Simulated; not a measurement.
## CoPtO2: convergence with k mesh

Input of the first run (k mesh 3 × 3 × 3); the others differ in this setting and in those tied to it:

Contents of input.yaml:

```yaml
crystal:
  lattice:
    - [1.4122699173, 0.8153744169, 5.9393891094]
    - [-1.4122699173, 0.8153744169, 5.9393891094]
    - [0.0, -1.6307488338, 5.9393891094]
  atoms:
    - { symbol: Pt, position: [-0.003123, -0.008481, 0.017939] }
    - { symbol: Co, position: [0.498211, 0.496543, 0.516482], spin: 2.0 }
    - { symbol: O, position: [0.104507, 0.110929, 0.117353] }
    - { symbol: O, position: [0.87229, 0.891035, 0.896858] }
hamiltonian:
  xc: lda
  pseudopotentials: { kind: paw }
magnetization:
  spin_polarized: true
kpoints:
  mp_grid: { grid: [3, 3, 3] }
scf:
  occupations: { method: fermi_dirac, width: 0.1 }
output:
  forces: true
  stress: true
  eigenvalues: true
```

Potentials or basis: built-in PAW.

Command:

```bash
$ dft run input.yaml --threads 2 --pin off --max-ram 5632MiB --backend cpu --events-out ev --progress --plain --runs-dir out
```

The cell isn't the ideal one: atoms moved at random, drawn with an rms of 0.05 Å.

The cell is a database's computed one.

Hardware: 2 threads of Arm Neoverse V2, with other jobs on the host.

```csv
k mesh,"energy less the tightest run, at zero smearing (meV/atom)",pressure (GPa),largest force (eV/Å),absolute moment (μB),SCF cycles,CPU time (s),peak memory (GiB)
3 × 3 × 3,119.31,-8.48,2.200,0.37,26,9.3,0.31
4 × 4 × 4,-30.99,-9.49,2.141,0.00,14,11,0.34
5 × 5 × 5,62.42,-9.05,2.181,0.00,15,21,0.38
6 × 6 × 6,-25.72,-10.98,2.259,0.00,14,33,0.45
8 × 8 × 8,-0.58,-10.64,2.258,0.00,17,89,0.69
10 × 10 × 10,6.01,-10.25,2.226,0.00,13,140,1.1
12 × 12 × 12,2.17,-10.13,2.208,0.00,13,250,1.6
15 × 15 × 15,0.00,-10.35,2.232,0.00,13,520,2.9
18 × 18 × 18,timed out after 96 s,-,-,-,-,-,-
```

Against the tightest run, the absolute moment stays within 0.02 μB from 4 × 4 × 4 on. Not settled before the last step: the energy (to 1 meV/atom), the pressure (to 0.1 GPa), the largest force (to 0.005 eV/Å). Meshes of other sizes hit other points, so gaps and Fermi surfaces needn't settle smoothly. The tightest run that finished is the yardstick and may itself not be fully converged.

Caveat, for the tightest run too: the starting moments collapsed, and a magnetic state may lie lower; the pressure holds a Pulay correction of +0.9 GPa for the finite cutoff; semilocal functionals often make such compounds metallic where correlation or magnetic order opens a gap, which also shifts bond lengths; the PAW data sets come from PBE, with cores solved anew for the run's functional, which leaves a small shift of forces and pressure; the starting moments weren't kept. Spin-orbit coupling is left out, which matters for the levels of Pt.
